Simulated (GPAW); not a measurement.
# CaO (Fm-3m) in GPAW: settings compared, part 2 of 2

GPAW 26.7.0. The steps go on from the part before.

## (3) Relaxation of cell and atoms, LDA

The input, run.py:

```python
from ase.filters import FrechetCellFilter
from ase.io import read, write
from ase.optimize import LBFGS
from gpaw import GPAW, PW

atoms = read('CaO.xyz')

calc = GPAW(mode=PW(800),
            xc='LDA',
            kpts={'size': (10, 10, 10), 'gamma': True},
            occupations={'name': 'fermi-dirac', 'width': 0.05},
            nbands=16,
            convergence={'density': 1e-05, 'forces': 0.0001},
            maxiter=150,
            txt='gpaw.txt')
atoms.calc = calc
opt = LBFGS(FrechetCellFilter(atoms), trajectory='relax.traj', logfile='-')
done = opt.run(fmax=0.02, steps=100)
calc.write('gs.gpw')
write('result.traj', atoms)
print('Converged:', done)
print('Cell:', atoms.cell.cellpar().round(4))
print('Volume:', round(atoms.get_volume(), 4))
print(atoms.get_scaled_positions().round(5))
```

The input, CaO.xyz:

```xyz
2
Lattice="0.0000000000 2.4035556960 2.4035556960 2.4035556960 0.0000000000 2.4035556960 2.4035556960 2.4035556960 0.0000000000" Properties=species:S:1:pos:R:3 pbc="T T T"
Ca     0.0000000000      0.0000000000      0.0000000000
O      2.4035556960      2.4035556960      2.4035556960
```

Potentials or basis: the program's PAW data sets (release 1.2.1) made for this functional, pw.

On the command line:

```sh
> OMP_NUM_THREADS=1 python run.py
```

gpaw.txt:

```text
__  _  _
 | _ |_)|_||  |
 |__||  | ||/\| - 26.7.0

Input parameters:
  mode=PW(ecut=800.0),
  convergence={'density': 1e-05, 'forces': 0.0001},
  kpts=MonkhorstPack(size=(10, 10, 10), gamma=True),
  maxiter=150,
  nbands=16,
  occupations=Occupations(name='fermi-dirac', width=0.05),
  xc=XC(name='LDA')

Diagonalizing LCAO Hamiltonian
Converting LCAO to pw mode

               O

       Ca

Atoms  # Å, Bohr magnetons
|   | symbol |        x |        y |        z |    initial magnetic moments |
|---|--------|----------|----------|----------|-----------------------------|
| 0 |     Ca | 0.000000 | 0.000000 | 0.000000 | ( 0.0000,  0.0000,  0.0000) |
| 1 |      O | 2.403556 | 2.403556 | 2.403556 | ( 0.0000,  0.0000,  0.0000) |

Unit cell  # Å
| periodic |        x |        y |        z |  lengths |    angles |
|----------|----------|----------|----------|----------|-----------|
|      yes | 0.000000 | 2.403556 | 2.403556 | 3.399141 | 60.000000 |
|      yes | 2.403556 | 0.000000 | 2.403556 | 3.399141 | 60.000000 |
|      yes | 2.403556 | 2.403556 | 0.000000 | 3.399141 | 60.000000 |

Number of symmetries: 48
Symmetry operations  # r_c * U_cc + t_c -> r_c
|    | kind |            matrix            |
|----|------|------------------------------|
|  0 |  σ   |  1, 0, 0,  1, 0,-1,  1,-1, 0 |
|  1 |  C2  |  1, 0, 0,  1,-1, 0,  1, 0,-1 |
|  2 |  E   |  1, 0, 0,  0, 1, 0,  0, 0, 1 |
|  3 |  σ   |  1, 0, 0,  0, 0, 1,  0, 1, 0 |
|  4 |  C4  |  1, 0,-1,  1, 0, 0,  1,-1, 0 |
|  5 |  S6  |  1, 0,-1,  1,-1, 0,  1, 0, 0 |
|  6 |  σ   |  1, 0,-1,  0, 1,-1,  0, 0,-1 |
|  7 |  C3  |  1, 0,-1,  0, 0,-1,  0, 1,-1 |
|  8 |  S6  |  1,-1, 0,  1, 0, 0,  1, 0,-1 |
[... 172 lines left out ...]
SCF iterations
|iter     | |      energy | eigst |  dens |force |
|---------|-|-------------|-------|-------|------|
|iter:   1| |  -15.721092 | +0.59 |       |      |
|iter:   2| |  -15.363836 | -1.74 | -0.97 |      |
|iter:   3| |  -14.547795 | -1.27 | -1.03 |      |
|iter:   4| |  -14.531580 | -2.88 | -1.48 |      |
|iter:   5| |  -14.526757 | -3.79 | -1.72 |      |
|iter:   6| |  -14.526668c| -5.31 | -2.91 |      |
|iter:   7| |  -14.526670c| -6.06 | -3.26 |      |
|iter:   8| |  -14.526670c| -7.75c| -4.03 |      |
|iter:   9| |  -14.526670c| -8.30c| -4.94 |      |
|iter:  10| |  -14.526670c| -8.94c| -5.50c|      |
|iter:  11| |  -14.526670c|-10.06c| -6.50c|-23.76c|

Converged in 11 steps
Energy contributions relative to reference atoms: (reference = -20494.320923)

Energy contributions:
  Kinetic:          11.721786
  Coulomb:          -9.471328
  Zero:             -0.476813
  External:          0.000000
  Xc:              -16.300314
  Entropy:          -0.000000
  Spinorbit:         0.000000
  ----------------------------
  Free energy:     -14.526670
  Extrapolated:    -14.526670
[... 24 lines left out ...]
Gap: 3.523 eV
Transition (v -> c):
  (s=0, k=0, n=7, [0.00, 0.00, 0.00]) -> (s=0, k=41, n=8, [0.50, 0.50, 0.00])
Direct/indirect transitions are different
Direct gap: 3.902 eV
Transition at: (s=0, k=41, n=7, [0.50, 0.50, 0.00])

Stress tensor  # eV/Ang^3
|         x |        y |         z |
|-----------|----------|-----------|
|  0.039269 | 0.000000 | -0.000000 |
|  0.000000 | 0.039269 |  0.000000 |
| -0.000000 | 0.000000 |  0.039269 |

Forces  # eV/Ang
|        x |        y |        z |
|----------|----------|----------|
| -0.00000 |  0.00000 | -0.00000 |  # Ca   0
|  0.00000 | -0.00000 | -0.00000 |  # O    1

Interpolating wave functions to new cell

               O

       Ca

Atoms  # Å, Bohr magnetons
|   | symbol |         x |        y |         z |    initial magnetic moments |
[... 281 lines left out ...]
|      yes | 0.000000 |  2.357159 |  2.357159 | 3.333527 | 60.000000 |
|      yes | 2.357159 | -0.000000 |  2.357159 | 3.333527 | 60.000000 |
|      yes | 2.357159 |  2.357159 | -0.000000 | 3.333527 | 60.000000 |

Number of symmetries: 48
Symmetry operations  # r_c * U_cc + t_c -> r_c
|    | kind |            matrix            |
|----|------|------------------------------|
|  0 |  σ   |  1, 0, 0,  1, 0,-1,  1,-1, 0 |
|  1 |  C2  |  1, 0, 0,  1,-1, 0,  1, 0,-1 |
|  2 |  E   |  1, 0, 0,  0, 1, 0,  0, 0, 1 |
|  3 |  σ   |  1, 0, 0,  0, 0, 1,  0, 1, 0 |
|  4 |  C4  |  1, 0,-1,  1, 0, 0,  1,-1, 0 |
|  5 |  S6  |  1, 0,-1,  1,-1, 0,  1, 0, 0 |
|  6 |  σ   |  1, 0,-1,  0, 1,-1,  0, 0,-1 |
|  7 |  C3  |  1, 0,-1,  0, 0,-1,  0, 1,-1 |
|  8 |  S6  |  1,-1, 0,  1, 0, 0,  1, 0,-1 |
[... 172 lines left out ...]
SCF iterations
|iter     | |      energy | eigst |  dens |force |
|---------|-|-------------|-------|-------|------|
|iter:   1| |  -14.720741 | -0.88 |       |      |
|iter:   2| |  -14.676548 | -3.22 | -1.40 |      |
|iter:   3| |  -14.557344 | -2.18 | -1.46 |      |
|iter:   4| |  -14.555405 | -3.75 | -2.17 |      |
|iter:   5| |  -14.555878c| -4.42 | -2.64 |      |
|iter:   6| |  -14.556327c| -5.40 | -3.01 |      |
|iter:   7| |  -14.556328c| -7.58c| -4.54 |      |
|iter:   8| |  -14.556328c| -7.90c| -4.92 |      |
|iter:   9| |  -14.556328c| -9.04c| -5.93c|      |
|iter:  10| |  -14.556328c|-10.00c| -6.64c|-24.47c|

Converged in 10 steps
Energy contributions relative to reference atoms: (reference = -20494.320923)

Energy contributions:
  Kinetic:          15.699641
  Coulomb:         -12.438286
  Zero:             -0.523106
  External:          0.000000
  Xc:              -17.294578
  Entropy:          -0.000000
  Spinorbit:         0.000000
  ----------------------------
  Free energy:     -14.556328
  Extrapolated:    -14.556328
[... 24 lines left out ...]
Gap: 3.493 eV
Transition (v -> c):
  (s=0, k=0, n=7, [0.00, 0.00, 0.00]) -> (s=0, k=41, n=8, [0.50, 0.50, 0.00])
Direct/indirect transitions are different
Direct gap: 3.856 eV
Transition at: (s=0, k=41, n=7, [0.50, 0.50, 0.00])

Stress tensor  # eV/Ang^3
|         x |         y |         z |
|-----------|-----------|-----------|
| -0.002462 | -0.000000 | -0.000000 |
| -0.000000 | -0.002462 |  0.000000 |
| -0.000000 |  0.000000 | -0.002462 |

Forces  # eV/Ang
|        x |        y |        z |
|----------|----------|----------|
| -0.00000 |  0.00000 | -0.00000 |  # Ca   0
|  0.00000 | -0.00000 |  0.00000 |  # O    1

Interpolating wave functions to new cell

               O

       Ca

Atoms  # Å, Bohr magnetons
|   | symbol |         x |        y |        z |    initial magnetic moments |
|---|--------|-----------|----------|----------|-----------------------------|
| 0 |     Ca | -0.000000 | 0.000000 | 0.000000 | ( 0.0000,  0.0000,  0.0000) |
| 1 |      O |  2.359691 | 2.359691 | 2.359691 | ( 0.0000,  0.0000,  0.0000) |

Unit cell  # Å
| periodic |        x |         y |         z |  lengths |    angles |
|----------|----------|-----------|-----------|----------|-----------|
|      yes | 0.000000 |  2.359691 |  2.359691 | 3.337107 | 60.000000 |
|      yes | 2.359691 | -0.000000 |  2.359691 | 3.337107 | 60.000000 |
|      yes | 2.359691 |  2.359691 | -0.000000 | 3.337107 | 60.000000 |

Number of symmetries: 48
Symmetry operations  # r_c * U_cc + t_c -> r_c
|    | kind |            matrix            |
|----|------|------------------------------|
|  0 |  σ   |  1, 0, 0,  1, 0,-1,  1,-1, 0 |
|  1 |  C2  |  1, 0, 0,  1,-1, 0,  1, 0,-1 |
|  2 |  E   |  1, 0, 0,  0, 1, 0,  0, 0, 1 |
|  3 |  σ   |  1, 0, 0,  0, 0, 1,  0, 1, 0 |
|  4 |  C4  |  1, 0,-1,  1, 0, 0,  1,-1, 0 |
|  5 |  S6  |  1, 0,-1,  1,-1, 0,  1, 0, 0 |
|  6 |  σ   |  1, 0,-1,  0, 1,-1,  0, 0,-1 |
|  7 |  C3  |  1, 0,-1,  0, 0,-1,  0, 1,-1 |
|  8 |  S6  |  1,-1, 0,  1, 0, 0,  1, 0,-1 |
[... 172 lines left out ...]
SCF iterations
|iter     | |      energy | eigst |  dens |force |
|---------|-|-------------|-------|-------|------|
|iter:   1| |  -14.557254 | -3.10 |       |      |
|iter:   2| |  -14.557048 | -5.53 | -2.56 |      |
|iter:   3| |  -14.556494c| -4.50 | -2.62 |      |
|iter:   4| |  -14.556486c| -6.11 | -3.33 |      |
|iter:   5| |  -14.556488c| -6.70 | -3.76 |      |
|iter:   6| |  -14.556490c| -7.70c| -4.15 |      |
|iter:   7| |  -14.556490c| -9.02c| -5.86c|      |
|iter:   8| |  -14.556490c| -9.67c| -6.17c|-24.20c|

Converged in 8 steps
Energy contributions relative to reference atoms: (reference = -20494.320923)

Energy contributions:
  Kinetic:          15.467386
  Coulomb:         -12.265460
  Zero:             -0.520437
  External:          0.000000
  Xc:              -17.237979
  Entropy:           0.000000
  Spinorbit:         0.000000
  ----------------------------
  Free energy:     -14.556490
  Extrapolated:    -14.556490
[... 24 lines left out ...]
Gap: 3.495 eV
Transition (v -> c):
  (s=0, k=0, n=7, [0.00, 0.00, 0.00]) -> (s=0, k=41, n=8, [0.50, 0.50, 0.00])
Direct/indirect transitions are different
Direct gap: 3.859 eV
Transition at: (s=0, k=41, n=7, [0.50, 0.50, 0.00])

Stress tensor  # eV/Ang^3
|         x |         y |        z |
|-----------|-----------|----------|
|  0.000132 | -0.000000 | 0.000000 |
| -0.000000 |  0.000132 | 0.000000 |
|  0.000000 |  0.000000 | 0.000132 |

Forces  # eV/Ang
|        x |       y |        z |
|----------|---------|----------|
| -0.00000 | 0.00000 | -0.00000 |  # Ca   0
| -0.00000 | 0.00000 | -0.00000 |  # O    1

# Writing to gs.gpw (mode='')
```

Wall time 81 s (1 thread of Arm Neoverse V1, shared host); peak memory 0.24 GiB.

What came out:

```yaml
Free_energy: -14.5565 eV
Relaxed_volume: 13.14 Å³/atom
Relaxed_cell: a = 3.337 Å, b = 3.337 Å, c = 3.337 Å, α = 60.00°, β = 60.00°, γ = 60.00°
Space_group_after_relaxing_to_0.05_Å: Fm-3m (No. 225)
Energy_gained_by_relaxing: 14.9 meV/atom
Ionic_steps: 4
Pressure_after_relaxing: 0.0 GPa
Band_gap_on_the_k_mesh: 3.50 eV, indirect (least direct gap 3.86 eV)
```

The path:
```tsv
step	energy change (eV)	largest force (eV/Å)	pressure (GPa)	volume (Å³)
1	0.0000	0.0000	-6.29	27.77
2	-0.0113	0.0000	-5.09	27.45
3	-0.0297	0.0000	0.39	26.19
4	-0.0298	0.0000	-0.02	26.28
```

Final structure:
```
Ca O
1.0
     0.00000    2.35969    2.35969
     2.35969    0.00000    2.35969
     2.35969    2.35969    0.00000
Ca O
1 1
Cartesian
  0.0000 0.0000 0.0000
  2.3597 2.3597 2.3597
```

Levels at points of the mesh, in eV from the valence-band top:
```
           k point  band 4  band 5  band 6  band 7  band 8  band 9  band 10  band 11  band 12
(0.00, 0.00, 0.00)  -17.89  -15.29    0.00    0.00    0.00    5.02     6.26     6.26     6.26
(0.50, 0.50, 0.00)  -18.18  -15.04   -1.29   -0.36   -0.36    3.50     8.42     9.14     9.85
(0.50, 0.50, 0.50)  -17.96  -13.81   -2.82   -1.31   -1.31    7.22     8.58     8.58     8.71
```

Caveat: the real-space grid changes only in steps as the cell moves. A k mesh can miss the band edges.

## (4) Relaxation of cell and atoms, PBEsol

The input, run.py:

```python
from ase.filters import FrechetCellFilter
from ase.io import read, write
from ase.optimize import BFGS
from gpaw import GPAW, PW, setup_paths

setup_paths.insert(0, '.')

atoms = read('POSCAR')

calc = GPAW(mode=PW(800),
            xc='PBEsol',
            kpts={'size': (10, 10, 10), 'gamma': True},
            occupations={'name': 'fermi-dirac', 'width': 0.05},
            nbands=16,
            convergence={'density': 1e-05, 'forces': 0.0001},
            maxiter=150,
            txt='gpaw.txt')
atoms.calc = calc
opt = BFGS(FrechetCellFilter(atoms), trajectory='relax.traj', logfile='-')
done = opt.run(fmax=0.01, steps=60)
calc.write('gs.gpw')
write('result.traj', atoms)
print('Converged:', done)
print('Cell:', atoms.cell.cellpar().round(4))
print('Volume:', round(atoms.get_volume(), 4))
print(atoms.get_scaled_positions().round(5))
```

The input, POSCAR:

```
CaO
1.0
    0.0000000000      2.4035556960      2.4035556960
    2.4035556960      0.0000000000      2.4035556960
    2.4035556960      2.4035556960      0.0000000000
Ca O
1 1
Direct
    0.0000000000      0.0000000000      0.0000000000
    0.5000000000      0.5000000000      0.5000000000
```

Potentials or basis: PAW data sets generated in the run's folder for this functional, pw.

On the command line:

```sh
> gpaw-setup -f PBEsol Ca O
> OMP_NUM_THREADS=1 python run.py
```

It took 64 s on 1 thread of Arm Neoverse V1, shared host; peak memory 0.22 GiB.

It converged, with:

```yaml
Free_energy: -13.7058 eV
Relaxed_volume: 13.62 Å³/atom
Relaxed_cell: a = 3.378 Å, b = 3.378 Å, c = 3.378 Å, α = 60.00°, β = 60.00°, γ = 60.00°
Space_group_after_relaxing_to_0.05_Å: Fm-3m (No. 225)
Energy_gained_by_relaxing: 1.6 meV/atom
Ionic_steps: 3
Pressure_after_relaxing: 0.0 GPa
Band_gap_on_the_k_mesh: 3.58 eV, indirect (least direct gap 3.96 eV)
```

Step by step:
| step | energy change (eV) | largest force (eV/Å) | pressure (GPa) | volume (Å³) |
| --- | --- | --- | --- | --- |
| 1 | 0.0000 | 0.0000 | -2.07 | 27.77 |
| 2 | -0.0012 | 0.0000 | -1.66 | 27.66 |
| 3 | -0.0031 | 0.0000 | 0.04 | 27.25 |

Final structure:
```
Ca O
1.0
     0.00000    2.38831    2.38831
     2.38831    0.00000    2.38831
     2.38831    2.38831    0.00000
Ca O
1 1
Direct
  0.00000 0.00000 0.00000
  0.50000 0.50000 0.50000
```

Levels at points of the mesh, in eV from the valence-band top:
| k point | band 6 | band 7 | band 8 | band 9 | band 10 | band 11 |
| --- | --- | --- | --- | --- | --- | --- |
| (0.00, 0.00, 0.00) | 0.00 | 0.00 | 0.00 | 4.73 | 6.26 | 6.26 |
| (0.50, 0.50, 0.00) | -1.32 | -0.38 | -0.38 | 3.58 | 8.17 | 8.99 |
| (0.50, 0.50, 0.50) | -2.72 | -1.22 | -1.22 | 7.11 | 8.45 | 8.45 |

Caveat: the real-space grid changes only in steps as the cell moves. A hybrid or GW would open this gap; PBEsol tends to underestimate it.

## (5) The runs side by side

```tsv
level	potentials or basis	optimizer	fmax	max steps	gap on the mesh (eV)	pressure (GPa)	relaxed volume (Å³/atom)
PBE	GPAW PAW data sets (gpaw-data 1.2.1), pw	BFGS	0.02 eV/Å	100	3.69	0.0	14.16
LDA	the program's PAW data sets (release 1.2.1) made for this functional, pw	LBFGS	0.02 eV/Å	100	3.50	0.0	13.14
PBEsol	PAW data sets generated in the run's folder for this functional, pw	BFGS	0.01 eV/Å	60	3.58	0.0	13.62
```

Alike in all rows: task relaxation of cell and atoms; no spin polarisation; cell relaxed; k mesh 10 × 10 × 10; cutoff (eV) 800; smearing fermi-dirac 0.05 eV.

Caveats: the real-space grid changes only in steps as the cell moves.

Absolute energies hang on the potentials; compare differences alone.
